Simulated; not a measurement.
# C₃N₄: do energies and stresses tell the same story?

These are results of DFT PBEsol, scalar-relativistic, plane waves, PAW, not measurements.

Cutoff 420 eV; k points 6×6×6 on the computed 7-atom cell (Γ-centred); Gaussian smearing, width 0.02 eV; no spin polarisation.

Relaxed cell: R3m, a = 4.756 Å, b = 4.756 Å, c = 10.201 Å, α = 90.00°, β = 90.00°, γ = 120.00°, 7 atoms in the primitive cell. Whether it is the stable form of this composition wasn't checked.

Energies at zero smearing and pressures from the stress tensor, at volumes with shape and atoms relaxed:
| V (Å³/atom) | E − E(first) (meV/atom) | P (GPa) |
| --- | --- | --- |
| 8.944 | 0.00 | 0.951 |
| 9.229 | -0.99 | 0.357 |
| 9.515 | -1.20 | -0.009 |
| 9.800 | -0.92 | -0.234 |
| 10.086 | -0.48 | -0.315 |

Question: Check P = −dE/dV between neighbouring volumes, and get the bulk modulus from the pressures alone.

Answer: With 1 eV/Å³ = 160.2 GPa:
```json
{"middle V (Å³/atom)": "9.086", "−ΔE/ΔV (GPa)": "0.555", "mean P (GPa)": "0.654"}
{"middle V (Å³/atom)": "9.372", "−ΔE/ΔV (GPa)": "0.120", "mean P (GPa)": "0.174"}
{"middle V (Å³/atom)": "9.657", "−ΔE/ΔV (GPa)": "-0.161", "mean P (GPa)": "-0.122"}
{"middle V (Å³/atom)": "9.943", "−ΔE/ΔV (GPa)": "-0.245", "mean P (GPa)": "-0.274"}
```

The two differ by 0.099 GPa at most. The mean of two end pressures misses the average over a step by about ΔV² P″/12, up to 0.025 GPa here; with that taken off 0.074 GPa remains, from the finite cutoff, the mesh or the relaxation's tolerance. Around V = 9.515 Å³/atom, the two neighbours give B = −V ΔP/ΔV = 9.515 × 0.590 / 0.571 = 9.8 GPa, against B0 = 9.4 GPa from the Birch–Murnaghan fit of the energies, which describes these points poorly (B0' = 20.1).

The cell holds layers, and where no dispersion correction was added their binding is poorly described.

Wall-clock times with 7 atoms in the input, where recorded: PBEsol fixed-volume relaxation (4 runs), 14 to 20 s each on 2 threads of Arm Neoverse V2; PBEsol single point, 49 s on 2 threads of Arm Neoverse V2; PBEsol cell relaxation, 54 s on 2 threads of Arm Neoverse V1. Launch command: `dft run input.yaml --threads 2 --pin off --max-ram 5120MiB --backend cpu --events-out ev --progress --plain --runs-dir out`. Each time covers all that its run computed. The hosts were shared with other jobs. The program was a development build.
